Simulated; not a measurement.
Calculated 87Rb nuclear quadrupole resonance for RbLi7Si2O8

Cell: a Materials Project structure (computed, not necessarily an observed phase), atoms as given.

Space group C2/m (No. 12); a = 15.7583, b = 6.4096, c = 7.8293 Å, β = 90.52°.

| site | Wyckoff | site symmetry | x | y | z |
| --- | --- | --- | --- | --- | --- |
| Rb | 4i | m | 0.2448 | 0.0000 | 0.4695 |
| Li3 | 8j | 1 | 0.4329 | 0.2457 | 0.3686 |
| Li6 | 4i | m | 0.9323 | 0.0000 | 0.7130 |
| Li7 | 8j | 1 | 0.3152 | 0.7578 | 0.8704 |
| Li10 | 2b | 2/m | 0.5000 | 0.0000 | 0.0000 |
| Li12 | 4i | m | 0.6423 | 0.0000 | 0.8646 |
| Li16 | 2a | 2/m | 0.0000 | 0.0000 | 0.0000 |
| Si17 | 4i | m | 0.4294 | 0.0000 | 0.7073 |
| Si19 | 4i | m | 0.8534 | 0.0000 | 0.1400 |
| O21 | 4i | m | 0.8722 | 0.0000 | 0.9317 |
| O22 | 8j | 1 | 0.5982 | 0.7831 | 0.3937 |
| O23 | 4i | m | 0.9478 | 0.0000 | 0.2365 |
| O24 | 4i | m | 0.4675 | 0.0000 | 0.2501 |
| O25 | 8j | 1 | 0.6964 | 0.2828 | 0.8062 |
| O26 | 4i | m | 0.6160 | 0.0000 | 0.1021 |

One atom of each set is listed; the run and its k-mesh use a cell of 36 atoms with edges of 8.51, 8.51, 7.83 Å.

Method: Kohn–Sham DFT, r2SCAN, plane waves and PAW, scalar-relativistic, 500 eV cutoff, Γ-centred 4×4×3 k-points, Fermi–Dirac smearing 0.02 eV.

87Rb: I = 3/2, Q = 133.5 mb (year-2017 value). Static lattice, zero field.

(1) Predict the zero-field 87Rb lines of each site.

(2) And for Rb-85 (I = 5/2, Q = 276.0 mb) on Rb?

Answers

(1) For I = 3/2 there is one line, ν = (|C_Q|/2)(1 + η²/3)^½.

| site | atoms | V_zz (10²¹ V/m²) | C_Q (MHz) | η | line frequencies (MHz) |
| --- | --- | --- | --- | --- | --- |
| Rb | 2 | 2.30 | 7.41 | 0.42 | 3.81 |

(2) C_Q scales with Q to 15.3 MHz, with lines at 2.70, 4.45 MHz.

The largest force is 0.5 eV/Å, so the atoms aren't at the calculated equilibrium and relaxing them would move these values. Without spin–orbit coupling (the program notes it for Rb) the gradients can shift by some per cent, and by up to a factor of two, as the program warns.

The run behind this (36 atoms in its input) needed 3.1 min of wall time on one thread of Arm Neoverse V2. Launch command: `dft run input.yaml --threads 1 --pin off --max-ram 2560MiB --backend cpu --events-out ev --progress --plain --runs-dir out`. The host was shared with other jobs. The program was a development build.
